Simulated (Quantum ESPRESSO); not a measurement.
Crystal: TaF3.

```
Ta F
1.0
     3.90120    0.00000    0.00000
     0.00000    3.90120    0.00000
     0.00000    0.00000    3.90120
Ta F
1 3
Direct
  0.00000 0.00000 0.00000
  0.00000 0.00000 0.50000
  0.00000 0.50000 0.00000
  0.50000 0.00000 0.00000
```

Base run:

```yaml
Program: Quantum ESPRESSO 7.5
Functional: PBEsol
Potentials_or_basis: GBRV 1.5 PBEsol
Cutoff: 762 eV
Density_cutoff: 6095 eV
k_mesh: 7 × 7 × 7
Occupations: fermi-dirac, width 0.05 eV
Spin: no spin polarisation
```

Its results: band gap on the k mesh none (metal or under the smearing width); pressure 20.8 GPa.

Task: After a change of settings the same cell gave: band gap on the k mesh none (metal or under the smearing width); pressure 24.9 GPa. Which change was it?
A. hubbard terms from none to Ta d U = 8 eV; hubbard projectors from none to ortho-atomic
B. hubbard terms from none to Ta d U = 2 eV; hubbard projectors from none to ortho-atomic
C. potentials or basis from GBRV 1.5 PBEsol to PseudoDojo 0.4.1 SR PBE standard; cutoff from 762 eV to 1143 eV; density cutoff from 6095 eV to 4572 eV
D. functional from PBEsol to LDA; potentials or basis from GBRV 1.5 PBEsol to GBRV 1.5 LDA

Result: A.

Caveats: so large a pressure means that the cell lies far from this level's equilibrium, or that cutoff or potentials fall short (some runs); U without spin polarisation on a metal has little footing (some runs).

Not every run made on this cell is shown here.

Wall-clock times with 4 atoms in the input: PBEsol+U single point (7 runs), 23 to 25 s each on 2 MPI ranks; LDA band structure, 39 s on 2 MPI ranks; PBEsol band structure (2 runs), 40 to 70 s each on 2 MPI ranks; PBE band structure, 2.3 min on one thread; PBEsol band structure with spin-orbit coupling, 6 min on 2 MPI ranks. They ran on Arm Neoverse V1 or Arm Neoverse V2. The times give a sense of scale, and aren't a controlled comparison. The hosts were shared with other jobs.
